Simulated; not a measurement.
# Relaxation of YSb

Theory: DFT r2SCAN, scalar-relativistic, plane waves, PAW. Run with 500 eV cutoff, 14×14×14 k-mesh, Gaussian smearing of 0.10 eV, no spin polarisation.

What was changed: relaxed at 60 GPa.

Other phases may be more stable at this pressure.

Command:

```bash
dft run input.yaml --threads 1 --pin off --max-ram 2560MiB --backend cpu --events-out ev --progress --plain --runs-dir out
```

Input:

```yaml
crystal:
  lattice:
    - [0.0, 2.7570086183, 2.7570086183]
    - [2.7570086183, 0.0, 2.7570086183]
    - [2.7570086183, 2.7570086183, 0.0]
  atoms:
    - { symbol: "Y", position: [0.5, 0.5, 0.5] }
    - { symbol: Sb, position: [0.0, 0.0, 0.0] }
basis:
  ecutwfc: 500
kpoints:
  mp_grid: { grid: [14, 14, 14] }
hamiltonian:
  xc: r2scan
scf:
  occupations: { method: gaussian, width: 0.1 }
output:
  forces: true
  stress: true
  eigenvalues: true
relax:
  adjacent_minimum: "off"
  f_tol: 0.008
  max_steps: 50
  cell: { stress_tol: 0.08, p_target: 60.0 }
```

F is the free energy. Steps run on the plane waves of an earlier cell, but the last one, and at times one on the way, on a freshly chosen basis, so a repeated geometry can differ a little in energy. The relaxation lowers the enthalpy F + PV at the target pressure, so F itself can rise.

At step 2 F + PV rises: a step can overshoot before the optimiser corrects it.

Steps:

```tsv
step	F − F(1) (eV)	largest force component (eV/Å)	V (Å³/atom)	P (GPa)
1	0.0000	0.000	20.956	45.07
2	2.2949	0.000	18.038	84.82
3	0.7728	0.000	19.756	58.72
4	0.8511	0.000	19.651	60.08
5	0.8517	0.000	19.651	60.07
```

Relaxed structure:

```xyz
2
Lattice="0.0000 2.6985 2.6985 2.6985 0.0000 2.6985 2.6985 2.6985 0.0000" Properties=species:S:1:pos:R:3 pbc="T T T"
Y     2.6985    2.6985    2.6985
Sb    0.0000    0.0000    0.0000
```

Symmetry: Fm-3m, No. 225, cubic system. Conventional cell: a = 5.397 Å, b = 5.397 Å, c = 5.397 Å, α = 90.00°, β = 90.00°, γ = 90.00°. Y (site symmetry m-3m) is surrounded by 6 Sb at 2.70 Å. Sb (site symmetry m-3m) is surrounded by 6 Y at 2.70 Å.

The run converged. Time: 52 s on 1 thread of Arm Neoverse V1, with other jobs on the host, peak memory 0.51 GiB.